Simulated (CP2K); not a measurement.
# CuO under changes of volume

One of the cells (10.729 Å³/atom); the others are scaled copies at fixed shape and fractional positions:

```
CELL_PARAMETERS angstrom
2.87950 0.00000 0.00000
0.03907 2.87928 0.00000
0.01750 0.01724 5.17634
ATOMIC_POSITIONS crystal
Cu 0.00000 0.50000 0.00000
Cu 0.50000 0.00000 0.50000
O 0.99842 0.00167 0.74989
O 0.00158 0.99833 0.25011
```

The cell comes from a database or a generator and needn't be the stable form of this composition.

```yaml
Program: CP2K 2026.2
Functional: PBEsol
Potentials_or_basis: POTENTIAL_UZH Cu GTH-PBE-q11, O GTH-PBE-q6; TZVP-MOLOPT-PBE-GTH basis
Density_cutoff: 8163 eV
k_mesh: 9 × 9 × 5
Occupations: fermi-dirac, width 0.05 eV
Spin: no spin polarisation
```

```csv
volume (Å³/atom),energy over the lowest point (meV/atom),pressure (GPa),largest force (eV/Å)
10.085,31.19,14.6,0.058
10.300,14.96,9.8,0.062
10.515,4.82,5.5,0.065
10.729,0.00,1.6,0.050
10.944,?,?,?
11.158,4.66,-4.8,0.055
11.373,13.03,-7.6,0.057
```

Question: What does the run at 10.944 Å³/atom give?

Answer: Energy over the lowest point 0.16 meV/atom; pressure -1.8 GPa; largest force 0.052 eV/Å.

Worked out: A Birch-Murnaghan fit of order 3 (a polynomial in V^(-2/3)) to the other rows has its minimum at 10.83 Å³/atom with B0 = V·E''(V) = 174 GPa and B' = 4.4 at fixed shape and positions, which overstates the stiffness. It gives 0.16 meV/atom at 10.944 Å³/atom, against the run's 0.16, and -dE/dV = -1.8 GPa, against -1.8.

Energies are extrapolated to zero smearing.

Caveats: the potentials were made for another functional, which shifts forces and pressure; the basis of atomic orbitals isn't converged, which shifts pressures, moduli and gaps; the run has no spin polarisation.

Cost: 7 timed runs behind this (PBEsol single point; inputs of 4 atoms) took 1.8 to 3 min of wall time each (median 2.8 min), on 3 MPI ranks of Arm Neoverse V1. Launch command: `OMP_NUM_THREADS=1 mpirun -n 3 cp2k.psmp -i cuo_eos.inp -o cuo_eos.out`. The hosts were shared, so the times are rough.
